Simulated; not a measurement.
# ZrC (Fm-3m): further runs, part 2 of 2

## (4) Relaxation of cell and atoms, PBEsol+U

input.yaml reads:

```yaml
crystal:
  lattice:
    - [0.0, 2.365, 2.365]
    - [2.365, 0.0, 2.365]
    - [2.365, 2.365, 0.0]
  atoms:
    - { symbol: Zr, position: [0.5, 0.5, 0.5] }
    - { symbol: C, position: [0.0, 0.0, 0.0] }
hamiltonian:
  xc: pbesol
  pseudopotentials: { kind: paw }
  hubbard: { sites: [{ species: Zr, l: d, u_eff: 3.5 }] }
kpoints:
  mp_grid: { grid: [10, 10, 10] }
scf:
  occupations: { method: fermi_dirac, width: 0.05 }
output:
  forces: true
  stress: true
  write_density: true
  write_potential: true
  elf: true
  volumetric_format: npy
relax:
  f_tol: 0.01
  max_steps: 40
  cell: { stress_tol: 0.05 }
```

Potentials or basis: built-in PAW.

Run with:

```console
dft run input.yaml --threads 2 --pin off --max-ram 5120MiB --backend cpu --events-out ev --progress --plain --runs-dir out
```

The log of the run:

```text
Warning: RAYON_NUM_THREADS=2 ignored (pool sized by the plan → 2); use --threads N
Zr: projections on atomic orbitals take those of the free atom [Ar 3d10] 4s2 4p6 4d2 5s2, of charge +0.00 (hamiltonian.pseudopotentials.projection_atoms); the dataset's partial waves leave at most 4.4e-6 of an orbital's norm unspanned inside its sphere
C: projections on atomic orbitals take those of the free atom [He] 2s2 2p2, of charge +0.00 (hamiltonian.pseudopotentials.projection_atoms); the dataset's partial waves leave at most 3.7e-9 of an orbital's norm unspanned inside its sphere
Engine: dft, aarch64-unknown-linux-gnu
Pseudopotentials: kind: paw
Pseudopotential: Zr, paw, valence charge 12, recommended cutoff 420 eV (normal), Zr.paw
Pseudopotential: C, paw, valence charge 4, recommended cutoff 420 eV (normal), C.paw
Functional definition: PBEsol
  exchange = pbesol_x
  correlation = pbesol_c
Crystal: 2 atoms, lattice volume = 26.456 Å³
Basis set: ecut = 420 eV, 531 PW (Γ), exchange–correlation on 48×48×48 points (8 copies of the dense FFT grid, shifted against one another)
Bands: 12, of which v1, the nominal top of the filled ones, is band 8 counted from 1 (7 counted from 0)
Symmetry: 48 space group operations
Space group: Fm-3m (ITA 225), of the structure as read, at distance tolerance 3.0e-5 Å
k-points: 47 of 1000
Non-local potential: Zr, projectors of the file, l = 0: 3, l = 1: 2, l = 2: 2, l = 3: 2
Non-local potential: C, projectors of the file, l = 0: 2, l = 1: 2, l = 2: 1
PAW form: soft (Blöchl's): semilocal exchange-correlation on the pseudo side does not see the compensation charge
PAW frozen core: Zr, regenerated for the run's functional, and the local potential with it (the file was generated under x = pbe(κ = 0.804, μ = 0.2195149727645171), c = pbe(β = 0.06672455060314922))
PAW frozen core: C, regenerated for the run's functional, and the local potential with it (the file was generated under x = pbe(κ = 0.804, μ = 0.2195149727645171), c = pbe(β = 0.06672455060314922))
PAW one-centre angular grid: Zr, 590 points (default); XC on 64 Gauss nodes
PAW one-centre angular grid: C, 110 points (default); XC on 64 Gauss nodes
Initial density: superposition of atomic densities (chi_scale 0.1, normalization cell, long waves kept (reshape's long-wave potential 0.00 eV rms))
Initial wavefunctions: pseudopotential atomic-orbital guess
Functional: x = pbesol(κ = 0.804, μ = 0.12345679012345678), c = pbesol(β = 0.046)
SCF iter   1: F=—  HF=-4374.665785 eV  |F-HF|=—  |Δ(HF+E_count)|=         —  Δρ=1.09e-1  dr2=4.93e0  ethr=3.10e-3  ⟨swp⟩=5.0  Hψ=2828  notcnv=0
preconditioner: auto → none  [insulator: Δε(μ)=0.309 eV  Ē_g=18.669 eV  σ=0.050 eV  W_gap=0.61  n_scr=8 (ndim 8)  ℏωp=27.0 eV  f_vac=0.000  D(μ)=0.16/eV (n_scr^D=0)  ε∞_Penn≈3.1]
SCF iter   2: F=—  HF=-4374.310232 eV  |F-HF|=—  |Δ(HF+E_count)|=   3.56e-1  Δρ=9.45e-2  dr2=3.02e0  ethr=3.10e-3  ⟨swp⟩=3.0  Hψ=1568  notcnv=0
SCF iter   3: F=—  HF=-4373.653300 eV  |F-HF|=—  |Δ(HF+E_count)|=   6.57e-1  Δρ=1.81e-2  dr2=3.88e-2  ethr=3.10e-3  ⟨swp⟩=2.3  Hψ=1236  notcnv=0
SCF iter   4: F=—  HF=-4373.702986 eV  |F-HF|=—  |Δ(HF+E_count)|=   4.97e-2  Δρ=6.41e-3  dr2=9.58e-3  ethr=2.42e-4  ⟨swp⟩=2.1  Hψ=1043  notcnv=0
SCF iter   5: F=—  HF=-4373.699393 eV  |F-HF|=—  |Δ(HF+E_count)|=   3.59e-3  Δρ=3.04e-3  dr2=1.88e-3  ethr=5.99e-5  ⟨swp⟩=3.0  Hψ=1062  notcnv=0
SCF iter   6: F=—  HF=-4373.698610 eV  |F-HF|=—  |Δ(HF+E_count)|=   7.83e-4  Δρ=1.86e-4  dr2=4.46e-6  ethr=1.17e-5  ⟨swp⟩=2.2  Hψ=873  notcnv=0
SCF iter   7: F=—  HF=-4373.698617 eV  |F-HF|=—  |Δ(HF+E_count)|=   7.15e-6  Δρ=7.42e-5  dr2=1.55e-6  ethr=2.79e-8  ⟨swp⟩=2.5  Hψ=859  notcnv=0
SCF iter   8: F=-4373.698617 eV  HF=-4373.698617 eV  |F-HF|=1.73e-9  |Δ(HF+E_count)|=   3.33e-7  Δρ=3.95e-6  dr2=4.33e-9  ethr=6.25e-10  ⟨swp⟩=6.5  Hψ=3322  notcnv=0
SCF 1 converged in 8 iterations: F = -4373.698617 eV  dr2 = 4.33e-9
relax step   1: F+E_penalty+E_count = -4373.69861715 eV  Δ(F+E_penalty+E_count) = +0.000e0 eV  max|allowed force component| = 1.482e-29 eV/Å  Δτ_max = 0.0000 Å  P = -3.510 GPa  Ω = 26.456 Å³  (8 SCF iters, dr2 threshold 1.00e-7 eV, accepted)
Crystal: 2 atoms, lattice volume = 25.637 Å³
Initial density: handed on by an earlier stage of this run
[... 26 lines left out ...]
SCF 4 converged in 3 iterations: F = -4373.703842 eV  dr2 = 5.50e-9
relax step   4: F+E_penalty+E_count = -4373.70384240 eV  Δ(F+E_penalty+E_count) = -1.424e-5 eV  max|allowed force component| = 6.837e-30 eV/Å  Δτ_max = 0.0000 Å  P = -0.002 GPa  Ω = 26.034 Å³  energy of the carried Pulay correction = +5.366e-4 eV  (3 SCF iters, dr2 threshold 1.67e-8 eV, accepted)
Initial wavefunctions: pseudopotential atomic-orbital guess (no wavefunctions were taken with the density)
iter 1 solved again at ethr=5.47e-8 eV; its pass at ethr=3.10e-3 eV (dr2=8.75e-6 eV) is discarded
SCF iter   1: F=—  HF=-4373.703412 eV  |F-HF|=—  |Δ(HF+E_count)|=         —  Δρ=4.66e-5  dr2=1.16e-7  ethr=5.47e-8  ⟨swp⟩=3.1  Hψ=4429  notcnv=0
SCF iter   2: F=—  HF=-4373.703411 eV  |F-HF|=—  |Δ(HF+E_count)|=   1.26e-6  Δρ=2.40e-5  dr2=5.33e-8  ethr=7.28e-10  ⟨swp⟩=2.1  Hψ=855  notcnv=0
SCF iter   3: F=—  HF=-4373.703411 eV  |F-HF|=—  |Δ(HF+E_count)|=   1.50e-8  Δρ=1.43e-5  dr2=1.29e-8  ethr=3.33e-10  ⟨swp⟩=2.0  Hψ=734  notcnv=0
SCF iter   4: F=—  HF=-4373.703411 eV  |F-HF|=—  |Δ(HF+E_count)|=   1.06e-8  Δρ=4.29e-6  dr2=1.56e-9  ethr=8.09e-11  ⟨swp⟩=2.4  Hψ=726  notcnv=0
SCF iter   5: F=—  HF=-4373.703411 eV  |F-HF|=—  |Δ(HF+E_count)|=  9.49e-10  Δρ=6.42e-7  dr2=3.46e-11  ethr=9.78e-12  ⟨swp⟩=2.0  Hψ=724  notcnv=0
SCF iter   6: F=-4373.703411 eV  HF=-4373.703411 eV  |F-HF|=0.00e0  |Δ(HF+E_count)|=  2.55e-11  Δρ=6.46e-8  dr2=4.02e-13  ethr=1.00e-12  ⟨swp⟩=5.5  Hψ=2141  notcnv=0
SCF 5 converged in 6 iterations: F = -4373.703411 eV  dr2 = 4.02e-13
relax step   5: F+E_penalty+E_count = -4373.70341093 eV  Δ(F+E_penalty+E_count) = +4.315e-4 eV  max|allowed force component| = 8.743e-30 eV/Å  Δτ_max = 0.0000 Å  P = -0.031 GPa  Ω = 26.034 Å³  stress off target by 3.06e-2 GPa  SCF on the basis re-selected at this cell (its energy is not comparable with the rows above)  (6 SCF iters)
basis re-selected at this cell: Δ(F+E_penalty+E_count) = +4.315e-4 eV, ΔP = -0.029 GPa vs the last step (what re-selecting the basis moved, of the pressure what is left beyond the Pulay correction that the steps carried, after the strain that the cell walked since its last selection, with what the two solves' SCF thresholds leave and, on support functions, any second-order correction that the steps lacked; it is no measure of the basis error at this ecutwfc). This SCF's stress stands 3.06e-2 GPa from its target on what of the cell is left free (relax.cell.stress_tol is 5.00e-2 GPa) and its largest allowed force component is 8.74e-30 eV/Å (relax.f_tol is 1.00e-2 eV/Å): within both
SCF converged after 6 iterations
Free energy (F): -4373.703411 eV
Harris-Foulkes:  -4373.703411 eV  (|F-HF|=0.00e0)
Internal energy: -4373.702127 eV  (E = F + TS)
E sigma→0 (E₀):  -4373.702769 eV
Entropy (-TS):   -0.001284 eV (-0.642 meV/atom)
Fermi energy:    15.181493 eV
--- Per-component energies (eV) ---
  E_band       = -49.426518
  E_kinetic    = 422.470740
  E_local      = -596.085858  (includes V_loc(G=0)·N_el)
  E_nonlocal   = 105.357058
  E_hartree    = 177.675382
  E_xc         = -209.945650
  E_vxc        = -251.994608  (∫ρ·V_xc dr)
  E_hubbard    = 3.373922  (on-site DFT+U / exact-exchange correction)
  E_vhub       = 2.017929  (the Hubbard potential's part of the band-sum identity)
  E_paw        = -2994.011200  (= ΣΔE_a)
  E_vpaw       = -86.542589  (= ΣTr[D̂ρ^β])
  E_aug_tail   = 0.000033  (compensation charges beyond the density's cutoff)
  E_ewald      = -1282.723374
  E_core_change = 0.186821  (= ΣΔE_core)
  E_smearing   = -0.001284  (= −TS)
  E_closure    = -0.000000  (closes the sum)
  Σ components = -4373.703411   (vs F -4373.703411, Δ=0.00e0)
--- Forces (eV/Å), atoms counted from 1 ---
  atom   1  Zr     0.00000000     0.00000000     0.00000000
  atom   2  C     -0.00000000     0.00000000    -0.00000000
  max |Σ_I F_I| component: 1.62e-29 eV/Å
--- Stress (GPa, compression-positive) ---
       -0.030567      -0.000000      -0.000000
       -0.000000      -0.030567      -0.000000
       -0.000000      -0.000000      -0.030567
  P = ⅓ Tr σ = -0.0306 GPa (-0.306 kbar)
--- Band table (eV; the first three rows and the last of 47) ---
  k-point 0: bands = ["-33.5890", "-11.3056", "-11.3056", "-11.3056", "3.6415", "15.9941", "15.9941", "15.9941", "16.6087", "16.6087", "16.6087", "17.8746"]
  k-point 1: bands = ["-33.5793", "-11.3902", "-11.3131", "-11.3131", "3.8705", "14.8493", "15.0465", "15.0465", "16.9265", "16.9265", "17.2332", "18.9700"]
  k-point 2: bands = ["-33.5516", "-11.6062", "-11.3326", "-11.3326", "4.5058", "13.2470", "13.8655", "13.8655", "17.5734", "17.5734", "17.7504", "20.8348"]
  k-point 46: bands = ["-33.4549", "-11.8669", "-11.7319", "-11.5973", "5.7081", "12.6031", "12.7713", "12.9045", "17.6770", "19.4603", "21.1376", "21.5360"]
Occupation matrices written to <dir>
--- Relaxed structure (4 steps of the walk, 4 accepted, 1 SCFs on fresh bases) ---
  F+E_penalty+E_count = -4373.70341093 eV   max|allowed force component| = 8.743e-30 eV/Å   (the final SCF, on the basis selected at the relaxed cell)
  cell:  # Å, volume = 26.0338 Å³
    - [6.050225594455607e-34, 2.3523528235365836, 2.3523528235365836]
    - [2.3523528235365836, 3.668667863684825e-33, 2.3523528235365836]
    - [2.3523528235365836, 2.3523528235365836, 3.96796810115665e-33]
  atoms:
    - { symbol: Zr, position: [0.5, 0.5, 0.5] }
    - { symbol: C, position: [3.393111248083359e-36, -4.665527966100882e-36, -5.513805778114138e-36] }
```

Run time: 3.9 s. Hardware: 2 threads of Arm Neoverse V2, shared host; peak memory 0.28 GiB.

What came out:

```
Free energy                            : -4373.7034 eV
Relaxed volume                         : 13.02 Å³/atom
Relaxed cell                           : a = 3.327 Å, b = 3.327 Å, c = 3.327 Å, α = 60.00°, β = 60.00°, γ = 60.00°
Space group after relaxing (to 0.05 Å) : Fm-3m (No. 225)
Energy gained by relaxing              : 2.4 meV/atom
Ionic steps                            : 5
Pressure after relaxing                : 0.0 GPa
Band gap on the k mesh                 : none (metal or under the smearing width)
```

Step by step:
```
step  energy change (eV)  largest force (eV/Å)  volume (Å³)
   1              0.0000                0.0000        26.46
   2             -0.0014                0.0000        25.64
   3             -0.0052                0.0000        26.04
   4             -0.0052                0.0000        26.03
   5             -0.0048                0.0000        26.03
```

Final structure:
```
Zr C
1.0
     0.00000    2.35235    2.35235
     2.35235    0.00000    2.35235
     2.35235    2.35235    0.00000
Zr C
1 1
Direct
  0.50000 0.50000 0.50000
  0.00000 0.00000 0.00000
```

Eigenvalues of the final occupation matrices:
```csv
site,spin,trace,eigenvalues
site 1,1,1.35,0.22 0.22 0.22 0.35 0.35
```

Caveat: the plane-wave basis is chosen anew once the cell has moved, so the energies of steps on either side of that aren't comparable; U without spin polarisation on a metal has little footing; the PAW data sets come from PBE, with cores solved anew for the run's functional, which leaves a small shift of forces and pressure; the U is typed as a test and isn't derived for this compound.

## (5) Relaxation of cell and atoms, BLYP+D4

input.yaml, as its differences from that of step 4:

```diff
@@ -9,5 +9,5 @@
 hamiltonian:
-  xc: pbesol
+  xc: blyp
   pseudopotentials: { kind: paw }
-  hubbard: { sites: [{ species: Zr, l: d, u_eff: 3.5 }] }
+  dispersion: d4
 kpoints:
```

Run with:

```console
dft run input.yaml --threads 2 --pin off --max-ram 5120MiB --backend cpu --events-out ev --progress --plain --runs-dir out
```

It took 4 s on 2 threads of Arm Neoverse V2, shared host; peak memory 0.27 GiB.

It converged, with:

* Free energy: -4450.9090 eV
* Relaxed volume: 13.10 Å³/atom
* Relaxed cell: a = 3.333 Å, b = 3.333 Å, c = 3.333 Å, α = 60.00°, β = 60.00°, γ = 60.00°
* Space group after relaxing (to 0.05 Å): Fm-3m (No. 225)
* Energy gained by relaxing: 0.9 meV/atom
* Ionic steps: 6
* Pressure after relaxing: 0.0 GPa
* Band gap on the k mesh: none (metal or under the smearing width)

The path:
| step | energy change (eV) | largest force (eV/Å) | volume (Å³) |
| --- | --- | --- | --- |
| 1 | 0.0000 | 0.0000 | 26.46 |
| 2 | -0.0011 | 0.0000 | 25.95 |
| 3 | -0.0022 | 0.0000 | 26.20 |
| 4 | -0.0018 | 0.0000 | 26.20 |
| 5 | -0.0018 | 0.0000 | 26.19 |
| 6 | -0.0018 | 0.0000 | 26.19 |

Final structure:
```
Zr C
1.0
     0.00000    2.35710    2.35710
     2.35710    0.00000    2.35710
     2.35710    2.35710    0.00000
Zr C
1 1
Direct
  0.50000 0.50000 0.50000
  0.00000 0.00000 0.00000
```

Levels at points of the mesh, in eV from the Fermi level:
```
             k point  band 5  band 6  band 7  band 8  band 9  band 10  band 11  band 12
  (0.00, 0.00, 0.00)  -11.20    0.88    0.88    0.88    1.09     1.09     1.09     2.74
 (0.00, 0.00, -0.50)   -8.25   -5.14   -2.91   -2.91    4.33     4.33     5.18     6.84
(0.00, -0.50, -0.50)  -10.10   -1.97   -1.61    0.04    0.04     4.30     5.44     5.44
```

Caveat: the plane-wave basis is chosen anew once the cell has moved, so the energies of steps on either side of that aren't comparable; pairwise dispersion overbinds metals, which lowers pressure and volume; the PAW data sets come from PBE, with cores solved anew for the run's functional, which leaves a small shift of forces and pressure.

## (6) Overview

| level | U | hubbard projectors | double counting | gap on the mesh (eV) | pressure (GPa) | relaxed volume (Å³/atom) |
| --- | --- | --- | --- | --- | --- | --- |
| PBE | - | - | - | none | 0.0 | 13.05 |
| PBEsol+D4 | - | - | - | - | 0.0 | 12.62 |
| PBEsol+U | Zr d U = 3.5 eV | ortho-atomic (the default) | fll (the default) | none | 0.0 | 13.02 |
| BLYP+D4 | - | - | - | none | 0.0 | 13.10 |

Alike in all rows: task relaxation of cell and atoms; potentials or basis built-in PAW; no spin polarisation; cell relaxed; k mesh 10 × 10 × 10; cutoff (eV) 420; smearing fermi-dirac 0.05 eV.

Caveats: the plane-wave basis is chosen anew once the cell has moved, so the energies of steps on either side of that aren't comparable; the PAW data sets come from PBE, with cores solved anew for the run's functional, which leaves a small shift of forces and pressure (some runs); U without spin polarisation on a metal has little footing (some runs); the U is typed as a test and isn't derived for this compound (some runs); pairwise dispersion overbinds metals, which lowers pressure and volume (some runs).

Total energies depend on the potentials used, so only differences within one code and one set of settings carry meaning.
